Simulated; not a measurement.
**GaAgP2Se6 — ⁶⁹Ga NMR of the central transition**

Cell: a Materials Project structure (computed, not necessarily an observed phase), atoms as given.

Space group P-31c (No. 163); a = 6.3923, c = 13.8450 Å, γ = 120.00°.

| site | Wyckoff | site symmetry | x | y | z |
| --- | --- | --- | --- | --- | --- |
| Ga | 2a | 3.2 | 0.0000 | 0.0000 | 0.2500 |
| Ag | 2d | 3.2 | 0.3333 | 0.6667 | 0.7500 |
| P | 4f | 3.. | 0.6667 | 0.3333 | 0.6698 |
| Se | 12i | 1 | 0.6795 | 0.9803 | 0.1263 |

One atom of each set is listed.

All values are calculated (DFT, r2SCAN, plane waves and PAW, scalar-relativistic, 500 eV cutoff, Γ-centred 5×5×2 k-points, Fermi–Dirac smearing 0.02 eV), not measured.

⁶⁹Ga has I = 3/2 and Q = 171.0 mb (Pyykkö 2018); at 23.5 T its Larmor frequency is ν₀ = 240.8 MHz. Only the quadrupole interaction is simulated: positions count from each site's isotropic chemical shift, and J coupling is left out, as are shift anisotropy and dipolar coupling, which fast spinning averages.

(1) Simulate the second-order pattern (fast magic-angle spinning, Gaussian broadening 0.3 kHz) of site Ga (6 Se at 2.62 Å).

Answers

(1) The calculation gives C_Q = -5.59 MHz and η = 0.00, so ν_Q = 2.80 MHz and the centre of gravity lies at -13.5 ppm (-3.24 kHz).

(offset (kHz), height): (-8.460, 0), (-8.261, 1), (-8.063, 3), (-7.864, 5), (-7.665, 5), (-7.466, 5), (-7.268, 5), (-7.069, 5), (-6.870, 5), (-6.672, 5), (-6.473, 5), (-6.274, 6), (-6.075, 6), (-5.877, 6), (-5.678, 6), (-5.479, 7), (-5.281, 18), (-5.082, 64), (-4.883, 74), (-4.684, 54), (-4.486, 45), (-4.287, 40), (-4.088, 38), (-3.890, 36), (-3.691, 35), (-3.492, 35), (-3.293, 34), (-3.095, 34), (-2.896, 35), (-2.697, 36), (-2.499, 38), (-2.300, 40), (-2.101, 43), (-1.902, 47), (-1.704, 55), (-1.505, 71), (-1.306, 100), (-1.108, 68), (-0.909, 10), (-0.710, 0)

An axis of threefold or higher order runs through Ga, so V_zz lies along it and η is zero.

Timing: the run behind this (20 atoms in its input) took 3.5 min on one thread of Arm Neoverse V1. Launch command: `dft run input.yaml --threads 1 --pin off --max-ram 2560MiB --backend cpu --events-out ev --progress --plain --runs-dir out`. The host was shared with other jobs. The program was a development build.
